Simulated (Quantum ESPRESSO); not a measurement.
# Ge (Cmmm) in Quantum ESPRESSO: a series of runs

The runs below take Ge through single point, equation of state, with r2SCAN.

All numbers are computed with Quantum ESPRESSO 7.5; they aren't measurements. Logs are shortened: lines on timing, memory, paths and dates and some standing lists are left out, and cuts for length are marked.

## 1. Starting point

It takes space group Cmmm (No. 65, orthorhombic). Conventional cell: a = 2.794 Å, b = 5.201 Å, c = 2.698 Å, α = 90.00°, β = 90.00°, γ = 90.00°. Ge (site symmetry mmm) is surrounded by 8 Ge at 2.70 to 2.95 Å.

This isn't the form of Ge at room conditions, which is diamond.

## 2. Single point, r2SCAN, 18.43 Å³/atom

Input file pw.in:

```
&CONTROL
  calculation = 'scf'
  prefix = 'pwscf'
  outdir = './tmp'
  pseudo_dir = './pseudo'
  tprnfor = .true.
  tstress = .true.
  disk_io = 'nowf'
/
&SYSTEM
  ibrav = 0
  nat = 1
  ntyp = 1
  ecutwfc = 70
  nbnd = 13
  input_dft = 'r2scan'
  occupations = 'smearing'
  smearing = 'fd'
  degauss = 0.00367493
  nosym = .true.
  nr1 = 32
  nr2 = 32
  nr3 = 32
/
&ELECTRONS
  conv_thr = 1d-08
  electron_maxstep = 120
  mixing_beta = 0.5
/
ATOMIC_SPECIES
Ge    72.6300 Ge_ONCV_PBE-1.2.upf
CELL_PARAMETERS angstrom
   1.3686277522   -2.5474293491    0.0000000000
   1.3686277522    2.5474293491    0.0000000000
   0.0000000000    0.0000000000    2.6431496057
ATOMIC_POSITIONS crystal
Ge     0.5000000000    0.5000000000    0.0000000000
K_POINTS automatic
9 9 8 0 0 0
```

Potentials or basis: SG15 PBE 1.2.

The run is started by

```sh
$ OMP_NUM_THREADS=1 mpirun -n 2 pw.x -nk 2 -in pw.in > pw.out
```

pw.out:

```text
This program is part of the open-source Quantum ESPRESSO suite
     for quantum simulation of materials; please cite
         "P. Giannozzi et al., J. Phys.:Condens. Matter 21 395502 (2009);
         "P. Giannozzi et al., J. Phys.:Condens. Matter 29 465901 (2017);
         "P. Giannozzi et al., J. Chem. Phys. 152 154105 (2020);
     in publications or presentations arising from this work. More details at

     IMPORTANT: XC functional enforced from input :
     Exchange-correlation= R2SCAN
                           (   0   0   0   0   0 497 498)
     Any further DFT definition will be discarded
     Please, verify this is what you really want

     K-points division:     npool     =       2
     Subspace diagonalization in iterative solution of the eigenvalue problem:
     a serial algorithm will be used

     G-vector sticks info
     --------------------
     sticks:   dense  smooth     PW     G-vecs:    dense   smooth      PW
     Sum         557     557    181                 9839     9839    1867

     Using Slab Decomposition

     bravais-lattice index     =            0
     lattice parameter (alat)  =       5.4647  a.u.
     unit-cell volume          =     124.3758 (a.u.)^3
     number of atoms/cell      =            1
     number of atomic types    =            1
     number of electrons       =        14.00
     number of Kohn-Sham states=           13
     kinetic-energy cutoff     =      70.0000  Ry
     charge density cutoff     =     280.0000  Ry
     scf convergence threshold =      1.0E-08
     mixing beta               =       0.5000
     number of iterations used =            8  plain     mixing
     Exchange-correlation= R2SCAN
                           (   0   0   0   0   0 497 498)

     celldm(1)=   5.464720  celldm(2)=   0.000000  celldm(3)=   0.000000
     celldm(4)=   0.000000  celldm(5)=   0.000000  celldm(6)=   0.000000

     crystal axes: (cart. coord. in units of alat)
               a(1) = (   0.473278  -0.880913   0.000000 )
               a(2) = (   0.473278   0.880913   0.000000 )
               a(3) = (   0.000000   0.000000   0.914014 )

     reciprocal axes: (cart. coord. in units 2 pi/alat)
               b(1) = (  1.056462 -0.567593  0.000000 )
               b(2) = (  1.056462  0.567593 -0.000000 )
               b(3) = ( -0.000000  0.000000  1.094076 )

     PseudoPot. # 1 for Ge read from file:
     Ge_ONCV_PBE-1.2.upf
     Pseudo is Norm-conserving, Zval = 14.0
     Generated using ONCVPSP code by D. R. Hamann
     Using radial grid of  602 points,  6 beta functions with:
                l(1) =   0
                l(2) =   0
                l(3) =   1
                l(4) =   1
                l(5) =   2
                l(6) =   2

     atomic species   valence    mass     pseudopotential
     Ge               14.00    72.63000     Ge( 1.00)

     No symmetry found

   Cartesian axes

     site n.     atom                  positions (alat units)
         1        Ge     tau(   1) = (   0.4732780   0.0000000   0.0000000  )

     number of k points=   325  Fermi-Dirac smearing, width (Ry)=  0.0037

     Number of k-points >= 100: set verbosity='high' to print them.

     Dense  grid:     9839 G-vectors     FFT dimensions: (  32,  32,  32)

     WARNING: libxc functional with ID  497 depends
      on external parameters: check the user_guide of
      QE if you need to modify them or to check their
      default values.

     WARNING: libxc functional with ID  498 depends
      on external parameters: check the user_guide of
      QE if you need to modify them or to check their
      default values.

     Initial potential from superposition of free atoms

     starting charge      13.9462, renormalised to      14.0000
     Starting wfcs are random

     Self-consistent Calculation

     iteration #  1     ecut=    70.00 Ry     beta= 0.50
     Davidson diagonalization with overlap
     ethr =  1.00E-02,  avg # of iterations =  8.7

     total energy              =    -140.51976664 Ry
     estimated scf accuracy    <      48.64077162 Ry

     iteration #  2     ecut=    70.00 Ry     beta= 0.50
     Davidson diagonalization with overlap
     ethr =  1.00E-02,  avg # of iterations =  1.0

     total energy              =    -140.64104085 Ry
     estimated scf accuracy    <      14.37896403 Ry

     iteration #  3     ecut=    70.00 Ry     beta= 0.50
     Davidson diagonalization with overlap
     ethr =  1.00E-02,  avg # of iterations =  1.0

     total energy              =    -140.64789890 Ry
     estimated scf accuracy    <       0.07792843 Ry

     iteration #  4     ecut=    70.00 Ry     beta= 0.50
     Davidson diagonalization with overlap
     ethr =  5.57E-04,  avg # of iterations =  1.1

     total energy              =    -140.64824398 Ry
     estimated scf accuracy    <       0.00146629 Ry

     iteration #  5     ecut=    70.00 Ry     beta= 0.50
     Davidson diagonalization with overlap
     ethr =  1.05E-05,  avg # of iterations =  4.5

     total energy              =    -140.64833516 Ry
     estimated scf accuracy    <       0.00003885 Ry

     iteration #  6     ecut=    70.00 Ry     beta= 0.50
     Davidson diagonalization with overlap
     ethr =  2.78E-07,  avg # of iterations =  2.5

     total energy              =    -140.64833982 Ry
     estimated scf accuracy    <       0.00001516 Ry

     iteration #  7     ecut=    70.00 Ry     beta= 0.50
     Davidson diagonalization with overlap
     ethr =  1.08E-07,  avg # of iterations =  1.0

     total energy              =    -140.64833995 Ry
     estimated scf accuracy    <       0.00000013 Ry

     iteration #  8     ecut=    70.00 Ry     beta= 0.50
     Davidson diagonalization with overlap
     ethr =  9.52E-10,  avg # of iterations =  2.2

     total energy              =    -140.64833997 Ry
     estimated scf accuracy    <       0.00000034 Ry

     iteration #  9     ecut=    70.00 Ry     beta= 0.50
     Davidson diagonalization with overlap
     ethr =  9.52E-10,  avg # of iterations =  1.0

     total energy              =    -140.64833997 Ry
     estimated scf accuracy    <       0.00000002 Ry

     iteration # 10     ecut=    70.00 Ry     beta= 0.50
     Davidson diagonalization with overlap
     ethr =  1.21E-10,  avg # of iterations =  1.0

     End of self-consistent calculation

     Number of k-points >= 100: set verbosity='high' to print the bands.

     the Fermi energy is    14.2098 ev

!    total energy              =    -140.64833998 Ry
     estimated scf accuracy    <          2.1E-10 Ry
     smearing contrib. (-TS)   =      -0.00040222 Ry
     internal energy E=F+TS    =    -140.64793776 Ry

     The total energy is F=E-TS. E is the sum of the following terms:
     one-electron contribution =     -41.38312610 Ry
     hartree contribution      =      29.54892483 Ry
     xc contribution           =     -16.54908876 Ry
     ewald contribution        =    -112.26464772 Ry

     convergence has been achieved in  10 iterations

     Forces acting on atoms (cartesian axes, Ry/au):

     atom    1 type  1   force =     0.00000000    0.00000000    0.00000000

     Total force =     0.000000     Total SCF correction =     0.000001

     Computing stress (Cartesian axis) and pressure

          total   stress  (Ry/bohr**3)                   (kbar)     P=       -6.27
  -0.00012857  -0.00000000  -0.00000000          -18.91       -0.00       -0.00
  -0.00000000   0.00007225   0.00000000           -0.00       10.63        0.00
  -0.00000000   0.00000000  -0.00007153           -0.00        0.00      -10.52

=------------------------------------------------------------------------------=
   JOB DONE.
=------------------------------------------------------------------------------=
```

Wall time 1.7 min (2 MPI ranks of Arm Neoverse V1, shared host); peak memory 0.18 GiB.

What came out:

| Quantity | Value |
| --- | --- |
| Free energy | -1913.6182 eV |
| Pressure | -0.6 GPa |
| Band gap on the k mesh | none (metal or under the smearing width) |

Caveat: the potentials were made for another functional, which shifts forces and pressure.

## 3. Single point, r2SCAN, 18.82 Å³/atom

Changes to pw.in since step 2:

```diff
@@ -32,5 +32,5 @@
 CELL_PARAMETERS angstrom
-   1.3686277522   -2.5474293491    0.0000000000
-   1.3686277522    2.5474293491    0.0000000000
-   0.0000000000    0.0000000000    2.6431496057
+   1.3782662934   -2.5653695835    0.0000000000
+   1.3782662934    2.5653695835    0.0000000000
+   0.0000000000    0.0000000000    2.6617639486
 ATOMIC_POSITIONS crystal
```

Potentials or basis: SG15 PBE 1.2.

The run is started by

```sh
$ OMP_NUM_THREADS=1 mpirun -n 2 pw.x -nk 2 -in pw.in > pw.out
```

It took 1.7 min on 2 MPI ranks of Arm Neoverse V1, shared host; peak memory 0.18 GiB.

It converged, with:

```yaml
Free_energy: -1913.6149 eV
Pressure: -2.0 GPa
Band_gap_on_the_k_mesh: none (metal or under the smearing width)
```

Caveat: the potentials were made for another functional, which shifts forces and pressure.

## 4. Single point, r2SCAN, 19.21 Å³/atom

Changes to pw.in since step 3:

```diff
@@ -32,5 +32,5 @@
 CELL_PARAMETERS angstrom
-   1.3782662934   -2.5653695835    0.0000000000
-   1.3782662934    2.5653695835    0.0000000000
-   0.0000000000    0.0000000000    2.6617639486
+   1.3877718785   -2.5830623466    0.0000000000
+   1.3877718785    2.5830623466    0.0000000000
+   0.0000000000    0.0000000000    2.6801215215
 ATOMIC_POSITIONS crystal
```

The run is started by

```sh
$ OMP_NUM_THREADS=1 mpirun -n 2 pw.x -nk 2 -in pw.in > pw.out
```

Run time: 100 s. Hardware: 2 MPI ranks of Arm Neoverse V1, shared host; peak memory 0.2 GiB.

It converged, with:

```
Free energy            : -1913.6085 eV
Pressure               : -3.3 GPa
Band gap on the k mesh : none (metal or under the smearing width)
```

Caveat: the potentials were made for another functional, which shifts forces and pressure.

## 5. Single point, r2SCAN, 19.61 Å³/atom

Changes to pw.in since step 4:

```diff
@@ -32,5 +32,5 @@
 CELL_PARAMETERS angstrom
-   1.3877718785   -2.5830623466    0.0000000000
-   1.3877718785    2.5830623466    0.0000000000
-   0.0000000000    0.0000000000    2.6801215215
+   1.3971490000   -2.6005160000    0.0000000000
+   1.3971490000    2.6005160000    0.0000000000
+   0.0000000000    0.0000000000    2.6982310000
 ATOMIC_POSITIONS crystal
```

The run is started by

```sh
$ OMP_NUM_THREADS=1 mpirun -n 2 pw.x -nk 2 -in pw.in > pw.out
```

Run time: 1.7 min. Hardware: 2 MPI ranks of Arm Neoverse V1, shared host; peak memory 0.2 GiB.

Results (log left out):

```yaml
Free_energy: -1913.5991 eV
Pressure: -4.4 GPa
Band_gap_on_the_k_mesh: none (metal or under the smearing width)
```

Caveat: the potentials were made for another functional, which shifts forces and pressure.

## 6. Single point, r2SCAN, 20.00 Å³/atom

Changes to pw.in since step 5:

```diff
@@ -32,5 +32,5 @@
 CELL_PARAMETERS angstrom
-   1.3971490000   -2.6005160000    0.0000000000
-   1.3971490000    2.6005160000    0.0000000000
-   0.0000000000    0.0000000000    2.6982310000
+   1.4064019120   -2.6177384622    0.0000000000
+   1.4064019120    2.6177384622    0.0000000000
+   0.0000000000    0.0000000000    2.7161006002
 ATOMIC_POSITIONS crystal
```

Potentials or basis: SG15 PBE 1.2.

The run is started by

```sh
$ OMP_NUM_THREADS=1 mpirun -n 2 pw.x -nk 2 -in pw.in > pw.out
```

Wall time 1.7 min (2 MPI ranks of Arm Neoverse V1, shared host); peak memory 0.2 GiB.

The run converged. Its results:

- Free energy: -1913.5871 eV
- Pressure: -5.5 GPa
- Band gap on the k mesh: none (metal or under the smearing width)

Caveat: the potentials were made for another functional, which shifts forces and pressure.

## 7. Single point, r2SCAN, 20.39 Å³/atom

Changes to pw.in since step 6:

```diff
@@ -32,5 +32,5 @@
 CELL_PARAMETERS angstrom
-   1.4064019120   -2.6177384622    0.0000000000
-   1.4064019120    2.6177384622    0.0000000000
-   0.0000000000    0.0000000000    2.7161006002
+   1.4155346479   -2.6347372402    0.0000000000
+   1.4155346479    2.6347372402    0.0000000000
+   0.0000000000    0.0000000000    2.7337381113
 ATOMIC_POSITIONS crystal
```

The run is started by

```sh
$ OMP_NUM_THREADS=1 mpirun -n 2 pw.x -nk 2 -in pw.in > pw.out
```

Wall time 1.7 min (2 MPI ranks of Arm Neoverse V1, shared host); peak memory 0.2 GiB.

The run converged. Its results:

```yaml
Free_energy: -1913.5726 eV
Pressure: -6.4 GPa
Band_gap_on_the_k_mesh: none (metal or under the smearing width)
```

Caveat: the potentials were made for another functional, which shifts forces and pressure.

## 8. Single point, r2SCAN, 20.78 Å³/atom

Changes to pw.in since step 7:

```diff
@@ -32,5 +32,5 @@
 CELL_PARAMETERS angstrom
-   1.4155346479   -2.6347372402    0.0000000000
-   1.4155346479    2.6347372402    0.0000000000
-   0.0000000000    0.0000000000    2.7337381113
+   1.4245510352   -2.6515194585    0.0000000000
+   1.4245510352    2.6515194585    0.0000000000
+   0.0000000000    0.0000000000    2.7511509255
 ATOMIC_POSITIONS crystal
```

The run is started by

```sh
$ OMP_NUM_THREADS=1 mpirun -n 2 pw.x -nk 2 -in pw.in > pw.out
```

Wall time 1.7 min (2 MPI ranks of Arm Neoverse V1, shared host); peak memory 0.2 GiB.

Results (log left out):

| Quantity | Value |
| --- | --- |
| Free energy | -1913.5558 eV |
| Pressure | -7.3 GPa |
| Band gap on the k mesh | none (metal or under the smearing width) |

Caveat: the potentials were made for another functional, which shifts forces and pressure.

## 9. Equation of state, r2SCAN

Potentials or basis: SG15 PBE 1.2.

This step only gathers the single runs of the series.

What came out:

* Equilibrium volume: 18.27 Å³/atom (rough: see the caveat)
* Bulk modulus at fixed shape and positions: 70 GPa (rough)

Energy against volume, from the lowest point:
| volume (Å³/atom) | energy (meV/atom) |
| --- | --- |
| 18.431 | 0.00 |
| 18.823 | 3.22 |
| 19.215 | 9.66 |
| 19.607 | 19.02 |
| 19.999 | 31.08 |
| 20.391 | 45.60 |
| 20.783 | 62.31 |

Caveat: the potentials were made for another functional, which shifts forces and pressure; the minimum lies near or beyond the end of the volumes run; the cell was scaled at fixed shape and fractional positions, which overstates the stiffness of a crystal with free parameters, most of all of layers and chains.

## 10. The reference run

An earlier run on the cell as given: functional PBEsol; potentials or basis GBRV 1.5 PBEsol; cutoff 612 eV; density cutoff 4898 eV; k mesh 11 × 11 × 10; occupations fermi-dirac, width 0.05 eV; no spin polarisation.

- Pressure: -4.3 GPa
- Band gap on the k mesh: none (metal or under the smearing width)
